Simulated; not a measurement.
# TaS2: stress in a strained cell

TaS2 is deformed so: equal xx and yy strain of -3 %. What stress and forces result, by LAPW, PAW and all-electron datasets made for the crystal?

Computed with an electronic-structure code (DFT LDA, scalar-relativistic, unless a step's input says otherwise).

### 1 Starting point

Symmetry: R3m, No. 160, trigonal system. Conventional cell: a = 3.338 Å, b = 3.338 Å, c = 18.985 Å, α = 90.00°, β = 90.00°, γ = 120.00°. Ta (site symmetry 3m) is surrounded by 6 S at 2.47 Å. S (site symmetry 3m) has 3 Ta at 2.47 Å as nearest neighbours.

Structure file:

```xyz
3
Lattice="1.6688 0.9635 6.3284 -1.6688 0.9635 6.3284 0.0000 -1.9270 6.3284" Properties=species:S:1:pos:R:3 pbc="T T T"
Ta    0.0000    0.0000    3.1658
S     0.0000    0.0000   11.0457
S     0.0000    0.0000    7.9443
```

Atoms are numbered in the order of the input: Ta1, S2, S3.

### 2 The deformed structure

Space group R3m before, R3m after.

### 3 All-electron LAPW

Input file input.yaml:

```yaml
crystal:
  lattice:
    - [1.6187486253, 0.9345849546, 6.328413583]
    - [-1.6187486253, 0.9345849546, 6.328413583]
    - [0.0, -1.8691699092, 6.328413583]
  atoms:
    - { symbol: Ta, position: [0.16674899, 0.16674899, 0.16674899] }
    - { symbol: S, position: [0.58180508, 0.58180508, 0.58180508] }
    - { symbol: S, position: [0.41844593, 0.41844593, 0.41844593] }
kpoints:
  mp_grid: { grid: [13, 13, 13] }
  band_path:
    path:
      - [0.0, 0.0, 0.0]
      - [-0.5, -0.5, -0.5]
      - [-0.5, -0.1812064054, -0.8187935946]
      - [-0.1812064054, 0.1812064054, -0.5]
      - [0.0, 0.0, -0.5]
      - [0.0, 0.0, 0.0]
      - [0.0, 0.3406032027, -0.3406032027]
      - [-0.3406032027, 0.0, -0.6593967973]
      - [-0.5, 0.0, -0.5]
    npoints: 5
scf:
  occupations: { method: fermi_dirac, width: 0.03 }
hamiltonian:
  xc: lda
  pseudopotentials: { kind: all_electron, lapw: { basis_error: 0.001 } }
output:
  forces: true
  stress: true
  eigenvalues: true
```

Started as:

```console
$ dft run input.yaml --threads 1 --pin off --max-ram 6144MiB --backend cpu --events-out ev --progress --plain --runs-dir out
```

Log (excerpt; [...] marks lines left out):

```text
LAPW: plane waves up to 8.606 Å⁻¹, error target 1.0e-3 eV per atom; small_component_spin mean_spin; S in spheres of 1.038 Å, 14 of its electrons in bands, Dirac shells []; Ta in spheres of 1.390 Å, 43 of its electrons in bands, Dirac shells []
[...]
Pseudopotentials: kind: all_electron
Pseudopotential: Ta, LAPW, valence charge 43, Koelling and Harmon's equation, gaussian nucleus
Pseudopotential: S, LAPW, valence charge 14, Koelling and Harmon's equation, gaussian nucleus
Functional definition: SPW92
[...]
Crystal: 3 atoms, lattice volume = 57.444 Å³
Basis set: ecut = 282.2077667275013 eV, 623 PW (Γ), FFT grids on a1−a3, a2−a3, a3, exchange–correlation at level 2
Bands: 43, of which v1, the nominal top of the filled ones, is band 36 counted from 1 (35 counted from 0)
Symmetry: 6 space group operations
Space group: R3m (ITA 160), of the structure as read, at distance tolerance 3.9e-5 Å
k-points: 231 of 2197 (time reversal used)
[...]
SCF iter   1: F=—  HF=-445984.000981 eV  |F-HF|=—  |Δ(HF+E_count)|=         —  Δρ=4.17e-2  dr2=1.28e0  ethr=1.80e-3  ⟨swp⟩=2.0  Hψ=64450  notcnv=0
[...]
the basis was enlarged: its passes take 231.5 KiB over the memory plan, 1 of 1 planned eigensolver slots
[...]
SCF iter   9: F=-445983.426831 eV  HF=-445983.426831 eV  |F-HF|=1.51e-8  |Δ(HF+E_count)|=   3.55e-9  Δρ=5.13e-6  dr2=1.20e-8  ethr=1.46e-10  ⟨swp⟩=2.6  Hψ=28242  notcnv=0
[...]
NSCF: frozen V_eff on 41 k-points
SCF converged after 9 iterations
Free energy (F): -445983.426831 eV
[...]
E sigma→0 (E₀):  -445983.423069 eV
Entropy (-TS):   -0.007525 eV (-2.508 meV/atom)
Fermi energy:    11.879393 eV
[...]
--- Forces (eV/Å), atoms counted from 1 ---
  atom   1  Ta     0.00000000     0.00000000    -0.00172068
  atom   2  S      0.00000000     0.00000000     0.30206801
  atom   3  S      0.00000000    -0.00000000    -0.30034466
[...]
--- Stress (GPa, compression-positive) ---
        3.530398       0.000000       0.000000
        0.000000       3.530398      -0.000000
        0.000000      -0.000000       0.649790
  P = ⅓ Tr σ = 2.5702 GPa (25.702 kbar)
--- Band table (eV; the first three rows and the last of 231) ---
[...]
```

It took 8.1 min on 1 thread of Arm Neoverse N1, shared host; peak memory 1.1 GiB.

This run gives: pressure 2.57 GPa; no gap; largest force 0.302 eV/Å.

### 4 PAW on the default files

Input file input.yaml:

```yaml
crystal:
  lattice:
    - [1.6187486253, 0.9345849546, 6.328413583]
    - [-1.6187486253, 0.9345849546, 6.328413583]
    - [0.0, -1.8691699092, 6.328413583]
  atoms:
    - { symbol: Ta, position: [0.16674899, 0.16674899, 0.16674899] }
    - { symbol: S, position: [0.58180508, 0.58180508, 0.58180508] }
    - { symbol: S, position: [0.41844593, 0.41844593, 0.41844593] }
kpoints:
  mp_grid: { grid: [13, 13, 13] }
scf:
  occupations: { method: fermi_dirac, width: 0.03 }
hamiltonian:
  xc: lda
  pseudopotentials: { kind: paw }
output:
  forces: true
  stress: true
  eigenvalues: true
  efg: { contact_densities: true }
```

Started as:

```console
$ dft run input.yaml --threads 1 --pin off --max-ram 6144MiB --backend cpu --events-out ev --progress --plain --runs-dir out
```

Log (excerpt; [...] marks lines left out):

```text
[...]
Ta: output.efg is read without spin–orbit coupling, which moves field gradients at and beside such atoms by some per cent and up to a factor of two; PAW files take it under magnetization.noncollinear and magnetization.spin_orbit
[...]
Pseudopotentials: kind: paw
Pseudopotential: Ta, paw, valence charge 13, recommended cutoff 420 eV (normal)
Pseudopotential: S, paw, valence charge 6, recommended cutoff 420 eV (normal)
[... 1 set-up line as earlier in the session ...]
[...]
Crystal: 3 atoms, lattice volume = 57.444 Å³
Basis set: ecut = 420 eV, 1167 PW (Γ), FFT grids on a1−a3, a2−a3, a3
Bands: 17, of which v1, the nominal top of the filled ones, is band 13 counted from 1 (12 counted from 0)
[... 2 set-up lines as earlier in the session ...]
k-points: 231 of 2197 (time reversal used)
[...]
--- Stress (GPa, compression-positive) ---
        3.559872       0.000000      -0.000000
        0.000000       3.559872      -0.000000
       -0.000000      -0.000000       0.703699
  P = ⅓ Tr σ = 2.6078 GPa (26.078 kbar)
--- PAW observables at the nuclei: V_zz in 10²¹ V/m², potentials from the cell's mean, atoms counted from 1 ---
  atom   1  Ta V_zz =   -18.086863   η = 0.0000   by run symmetry: allowed
            electrostatic potential = -14488.682180 V   contact ρ = 8123667.412982 e/Å³
  atom   2  S  V_zz =    -3.518772   η = 0.0000   by run symmetry: allowed
            electrostatic potential = -1637.783121 V   contact ρ = 19605.816848 e/Å³
  atom   3  S  V_zz =    -3.589484   η = 0.0000   by run symmetry: allowed
            electrostatic potential = -1637.780867 V   contact ρ = 19605.806428 e/Å³
--- Band table (eV; the first three rows and the last of 231) ---
  k-point 0: bands = ["-58.2453", "-24.8502", "-24.6553", "-24.6553", "-4.9751", "-3.0332", "3.0874", "6.9916", "6.9916", "8.2090", "8.2090", "8.7807", "9.8502", "12.8660", "12.8660", "13.0725", "13.0725"]
[...]
```

Run time: 38 s. Hardware: 1 thread of Arm Neoverse N1, shared host; peak memory 0.54 GiB.

Result: pressure 2.61 GPa; no gap; largest force 0.309 eV/Å; Vzz Ta1 -18.09 (η = 0.00), S2 -3.52 (η = 0.00), S3 -3.59 (η = 0.00) (10²¹ V/m²).

### 5 Datasets made for this crystal

Edit input.yaml of step 4 so:

```diff
@@ -15,3 +15,3 @@
   xc: lda
-  pseudopotentials: { kind: paw }
+  pseudopotentials: { kind: all_electron, datasets: crystal }
 output:
```

Started as:

```console
$ dft run input.yaml --threads 1 --pin off --max-ram 6144MiB --backend cpu --events-out ev --progress --plain --runs-dir out
```

Log (excerpt; [...] marks lines left out):

```text
[...]
band count auto-derived: 26 (N_el = 39.0; filled up to band 20; 24 by the electrons, moments and atoms)
Ta: output.efg is read without spin–orbit coupling, which moves field gradients at and beside such atoms by some per cent and up to a factor of two; PAW files take it under magnetization.noncollinear and magnetization.spin_orbit
[...]
[... 1 set-up line as earlier in the session ...]
Pseudopotential: Ta, paw, valence charge 27, recommended cutoff 420 eV (normal), Koelling and Harmon's equation, gaussian nucleus
Pseudopotential: S, paw, valence charge 6, recommended cutoff 420 eV (normal), Koelling and Harmon's equation, gaussian nucleus
[... 1 set-up line as earlier in the session ...]
[...]
Crystal: 3 atoms, lattice volume = 57.444 Å³
Basis set: ecut = 420 eV, 1167 PW (Γ), FFT grids on a1−a3, a2−a3, a3
Bands: 26, of which v1, the nominal top of the filled ones, is band 20 counted from 1 (19 counted from 0)
[...]
  atom   2  S      0.00000000     0.00000000     0.30225847
  atom   3  S      0.00000000     0.00000000    -0.30065018
[...]
--- Stress (GPa, compression-positive) ---
        3.525796       0.000000       0.000000
        0.000000       3.525796      -0.000000
        0.000000      -0.000000       0.646436
  P = ⅓ Tr σ = 2.5660 GPa (25.660 kbar)
--- PAW observables at the nuclei: V_zz in 10²¹ V/m², potentials from the cell's mean, atoms counted from 1 ---
  atom   1  Ta V_zz =   -17.475995   η = 0.0000   by run symmetry: allowed
            electrostatic potential = -14482.620501 V   contact ρ = 8119535.896033 e/Å³
  atom   2  S  V_zz =    -3.521673   η = 0.0000   by run symmetry: allowed
            electrostatic potential = -1634.478693 V   contact ρ = 19623.590454 e/Å³
  atom   3  S  V_zz =    -3.592244   η = 0.0000   by run symmetry: allowed
            electrostatic potential = -1634.476345 V   contact ρ = 19623.579913 e/Å³
--- Band table (eV; the first three rows and the last of 231) ---
[... band rows left out ...]
[...]
```

Wall time 4.4 min (1 thread of Arm Neoverse N1, shared host); peak memory 2.1 GiB.

In short: pressure 2.57 GPa; no gap; largest force 0.302 eV/Å; Vzz Ta1 -17.48 (η = 0.00), S2 -3.52 (η = 0.00), S3 -3.59 (η = 0.00) (10²¹ V/m²).

### 6 Side by side

Stress (GPa, compression positive):

```
          method    xx    yy    zz    yz    xz    xy
            LAPW  3.53  3.53  0.65  0.00  0.00  0.00
             PAW  3.56  3.56  0.70  0.00  0.00  0.00
crystal datasets  3.53  3.53  0.65  0.00  0.00  0.00
```

Forces (eV/Å):

```
atom  LAPW x  LAPW y  LAPW z  PAW x  PAW y   PAW z  crystal datasets x  crystal datasets y  crystal datasets z
 Ta1   0.000   0.000  -0.002  0.000  0.000  -0.002               0.000               0.000              -0.001
  S2   0.000   0.000   0.302  0.000  0.000   0.309               0.000               0.000               0.302
  S3   0.000   0.000  -0.300  0.000  0.000  -0.308               0.000               0.000              -0.301
```

| method | pressure (GPa) | largest force (eV/Å) | Vzz Ta1 (10²¹ V/m²) | Vzz S2 (10²¹ V/m²) | Vzz S3 (10²¹ V/m²) | SCF cycles, all passes |
| --- | --- | --- | --- | --- | --- | --- |
| LAPW | 2.57 | 0.302 | – | – | – | 9 |
| PAW | 2.61 | 0.309 | -18.09 | -3.52 | -3.59 | 7 |
| crystal datasets | 2.57 | 0.302 | -17.48 | -3.52 | -3.59 | 9 |

### 7 What came out

| quantity | value |
| --- | --- |
| pressure | LAPW 2.57, PAW 2.61, crystal datasets 2.57 GPa |
| largest shear or deviatoric stress (LAPW) | 1.92 GPa |

**Reading.** The largest part of the stress beyond the pressure is 1.92 GPa in size, in the zz component; the atoms are carried along and not relaxed. No run of the undeformed cell stands beside it, so the pressure holds what the given cell had before the change. PAW: stress within 0.05 GPa of LAPW, forces within 7 meV/Å. Crystal datasets: stress within 0.01 GPa of LAPW, forces within 1 meV/Å. Spin-orbit coupling is left out, though the cell holds Ta; in elements this heavy it can shift bands and gaps by tenths of an eV.
